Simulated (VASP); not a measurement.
Here is a VASP 6.6.1 calculation.

File POSCAR:

```
SrN2
1.0
   -1.9031913674      1.9031913674      3.1359509844
    1.9031913674     -1.9031913674      3.1359509844
    1.9031913674      1.9031913674     -3.1359509844
Sr N
1 2
Direct
    0.0000000000      0.0000000000      0.0000000000
    0.4008969916      0.4008969916      0.0000000000
    0.5991030084      0.5991030084      0.0000000000
```

INCAR.step1

```
SYSTEM = SrN2
  PREC = Accurate
  ENCUT = 520
  ISMEAR = 0
  SIGMA = 0.1
  LREAL = .False.
  LASPH = .True.
  NELM = 100
  NBANDS = 17
  GGA = PE
  ALGO = Normal
  EDIFF = 1E-4
  LWAVE = .True.
  LCHARG = .False.
```

INCAR.step2

```
SYSTEM = SrN2
  PREC = Accurate
  ENCUT = 520
  EDIFF = 1E-6
  ISMEAR = 0
  SIGMA = 0.1
  LREAL = .False.
  LASPH = .True.
  NELM = 100
  ALGO = Normal
  ISIF = 2
  LWAVE = .False.
  LCHARG = .True.
  METAGGA = R2SCAN
  LMIXTAU = .True.
  LELF = .True.
  LVHAR = .True.
  NBANDS = 17
  ISTART = 1
```

The input KPOINTS:

```
regular mesh
0
Gamma
  16 16 16
  0 0 0
```

Potentials or basis: VASP PAW PBE potentials, release 64 (Sr_sv, N).

Run with:

```console
$ cat potpaw_PBE.64/Sr_sv/POTCAR potpaw_PBE.64/N/POTCAR > POTCAR
$ cp INCAR.step1 INCAR
$ mpirun -np 1 vasp_std > vasp.out
$ cp INCAR.step2 INCAR
$ mpirun -np 1 vasp_std > vasp.out
```

Task: What does it give for the band gap on the k mesh?

Result: None (metal or under the smearing width).

Task: Predict the pressure.

Result: 0.9 GPa.

Stress tensor (GPa, compression positive):
```
0.27 0.00 0.00
0.00 0.27 0.00
0.00 0.00 2.15
```

Caveat: the standard files for N, O and F lose accuracy on very short bonds; the PAW data sets were made with another functional, which shifts forces and pressure a little.

The r2SCAN single point behind this (3 atoms in its input) needed 17 min (wall time) on one MPI rank of Intel Xeon Platinum 8375C (Ice Lake). The host was shared with other jobs.
